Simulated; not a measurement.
Runs of the program on LaNiC2. The structure is orthorhombic, space group Amm2 (No. 38). Conventional cell: a = 3.997 Å, b = 4.539 Å, c = 6.119 Å, α = 90.00°, β = 90.00°, γ = 90.00°. La (site symmetry mm2) is surrounded by 8 C at 2.80 to 2.83 Å and 6 Ni at 3.10 to 3.11 Å. Around Ni (site symmetry mm2) lie 4 C at 1.97 to 2.02 Å. Around C (site symmetry m) lie 1 C at 1.36 Å. The cell is a database's computed one.

```tsv
task	level	spin	cell	k mesh	points for each segment of the path	gap on the mesh (eV)	pressure (GPa)	moment (μB)	relaxed volume (Å³/atom)	largest force (eV/Å)
phonons	LDA	collinear, ferromagnetic start	as given	6 × 6 × 6	-	none	-	0.00	-	-
band structure	PBEsol	collinear, ferromagnetic start	as given	7 × 7 × 7	14	none	-3.7	0.00	-	0.24
relaxation of cell and atoms	PBEsol+D3(BJ)+ATM	collinear, ferromagnetic start	relaxed	7 × 7 × 7	-	none	0.0	0.00	13.18	-
relaxation of cell and atoms	BLYP+D3(BJ)	collinear, ferromagnetic start	relaxed	7 × 7 × 7	-	none	0.0	0.00	(a)	0.01
```

Alike in all rows: potentials or basis built-in PAW; cutoff (eV) 420; smearing fermi-dirac 0.05 eV.

Fill in the values left out.

(a) 13.83.

Caveats: the PAW data sets come from PBE, with cores solved anew for the run's functional, which leaves a small shift of forces and pressure; the plane-wave basis is chosen anew once the cell has moved, so the energies of steps on either side of that aren't comparable (some runs); pairwise dispersion overbinds metals, which lowers pressure and volume (some runs); the potentials were made for another functional, which shifts forces and pressure (some runs).

A k mesh can miss the band edges, and the runs leave out spin-orbit coupling on La.

A gap of «none» marks a metal or a gap under the smearing width.

Not every run made on this cell is shown here.

Timing: 4 timed runs behind this took 40 s to 2.7 min of wall time each, on 2 threads of various Arm Neoverse and Intel Xeon processors. Of these: PBEsol band structure (4 atoms), 40 s; BLYP+D3(BJ) cell relaxation (4 atoms), 61 s; LDA phonon run, 2.7 min. Launch command of the longest: `dft run input.yaml --threads 2 --pin off --max-ram 5632MiB --backend cpu --events-out ev --progress --plain --runs-dir out`. The times give a sense of scale, and aren't a controlled comparison. The hosts were shared with other jobs. The program was a development build.
